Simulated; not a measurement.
# Bi2BrClO2: O jump into a vacancy

These are results of DFT PBE, scalar-relativistic, plane waves, PAW, not measurements. The runs took a 420 eV cutoff, a Γ-centred 4×4×4 mesh and Gaussian smearing (0.05 eV). Spin–orbit coupling is left out, which can shift energies with elements as heavy as these. No spin polarisation.

The perfect supercell:

```xyz
24
Lattice="0.0000 -7.8542 0.0000 -7.8542 0.0000 0.0000 0.0000 0.0000 -8.8209" Properties=species:S:1:pos:R:3 pbc="T T T"
Bi   -1.9635   -1.9635   -1.2362
Bi   -1.9635   -5.8906   -1.2362
Bi   -5.8906   -1.9635   -1.2362
Bi   -5.8906   -5.8906   -1.2362
Bi   -3.9271   -3.9271   -7.5111
Bi   -3.9271    0.0000   -7.5111
Bi    0.0000   -3.9271   -7.5111
Bi    0.0000    0.0000   -7.5111
Br   -3.9271   -3.9271   -2.8539
Br   -3.9271    0.0000   -2.8539
Br    0.0000   -3.9271   -2.8539
Br    0.0000    0.0000   -2.8539
Cl   -1.9635   -1.9635   -6.1155
Cl   -1.9635   -5.8906   -6.1155
Cl   -5.8906   -1.9635   -6.1155
Cl   -5.8906   -5.8906   -6.1155
O    -3.9271   -1.9635   -8.7834
O    -3.9271   -5.8906   -8.7834
O     0.0000   -1.9635   -8.7834
O     0.0000   -5.8906   -8.7834
O    -1.9635   -3.9271   -8.7834
O    -1.9635    0.0000   -8.7834
O    -5.8906   -3.9271   -8.7834
O    -5.8906    0.0000   -8.7834
```

Atom 17 (O) is removed, leaving a vacancy of charge +2 (uniform background), and atom 21 jumps 2.78 Å into it. The vacancy and the half-way point are each relaxed at fixed cell, keeping their symmetry. The supercell is small, and one in 8 of its O atoms is missing.

Question: How high does the half-way point lie?

Answer: 0.53 eV above the relaxed vacancy, with the jumping atom 0.03 Å off the straight line. This is the barrier if that point is a first-order saddle, which wasn't checked.

Wall times, where recorded: PBE cell relaxation (6 atoms), 6 s; PBE relaxation (2 runs, 23 atoms), 3.9 to 4.5 min each. They ran on 4 threads (processor not recorded). Launch command: `dft run input.yaml --threads 4 --pin off --max-ram 9216MiB --backend cpu --events-out ev --progress --plain --runs-dir out`. This isn't a like-for-like benchmark. The program was a development build.
